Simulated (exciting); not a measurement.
A run of exciting sodium:

The input run_exciting.py:

```python
import subprocess
import xml.etree.ElementTree as ET
from ase.io import read
from ase.units import Bohr

atoms = read("TaRu.xyz")
rmt = {'Ta': 2.3, 'Ru': 2.3}  # bohr
tasks = """
<groundstate do="fromscratch" ngridk="8 8 8" rgkmax="9" gmaxvr="14" lmaxapw="10" lmaxmat="10" lmaxvr="8" stype="Methfessel-Paxton 1" swidth="0.00183747" nempty="18" ValenceRelativity="iora*" epsengy="1e-05" epspot="1e-05" maxscl="60" tforce="true" outputlevel="high">
  <libxc exchange="XC_GGA_X_OPTX" correlation="XC_GGA_C_LYP"/>
</groundstate>
<properties>
  <chargedensityplot>
    <plot3d>
      <box grid="16 16 16">
        <origin coord="0 0 0"/>
        <point coord="1 0 0"/>
        <point coord="0 1 0"/>
        <point coord="0 0 1"/>
      </box>
    </plot3d>
  </chargedensityplot>
  <elfplot>
    <plot3d>
      <box grid="16 16 16">
        <origin coord="0 0 0"/>
        <point coord="1 0 0"/>
        <point coord="0 1 0"/>
        <point coord="0 0 1"/>
      </box>
    </plot3d>
  </elfplot>
  <exccplot>
    <plot3d>
      <box grid="16 16 16">
        <origin coord="0 0 0"/>
        <point coord="1 0 0"/>
        <point coord="0 1 0"/>
        <point coord="0 0 1"/>
      </box>
    </plot3d>
  </exccplot>
</properties>
"""

root = ET.Element("input")
ET.SubElement(root, "title").text = "TaRu"
structure = ET.SubElement(root, "structure", speciespath="./", tshift="false")
crystal = ET.SubElement(structure, "crystal", scale="1.0")
for vector in atoms.cell / Bohr:
    ET.SubElement(crystal, "basevect").text = " ".join(f"{x:.12f}" for x in vector)
symbols = atoms.get_chemical_symbols()
for element in dict.fromkeys(symbols):
    species = ET.SubElement(structure, "species", speciesfile=element + ".xml", rmt=str(rmt[element]))
    for symbol, position in zip(symbols, atoms.get_scaled_positions(wrap=False)):
        if symbol == element:
            ET.SubElement(species, "atom", coord=" ".join(f"{x:.12f}" for x in position))
root.extend(ET.fromstring("<tasks>" + tasks + "</tasks>"))
ET.indent(root)
ET.ElementTree(root).write("input.xml")
subprocess.run(["exciting_smp"], check=True)
```

The input TaRu.xyz:

```xyz
2
Lattice="3.1870000000 0.0000000000 0.0000000000 0.0000000000 3.1870000000 0.0000000000 0.0000000000 0.0000000000 3.1870000000" Properties=species:S:1:pos:R:3 pbc="T T T"
Ta     1.5935000000      1.5935000000      1.5935000000
Ru     0.0000000000      0.0000000000      0.0000000000
```

Potentials or basis: all-electron LAPW+lo, shipped species files, valence relativity iora*.

Run with:

```console
$ OMP_NUM_THREADS=1 python run_exciting.py
```

Hardware: 1 thread of Arm Neoverse V1, on a shared host.

Q: Estimate the wall time of this run.

A: Run time: 120 s on 1 thread of Arm Neoverse V1 (shared host), peak memory 0.13 GiB. Counts: scf iterations 15, plane waves 251.
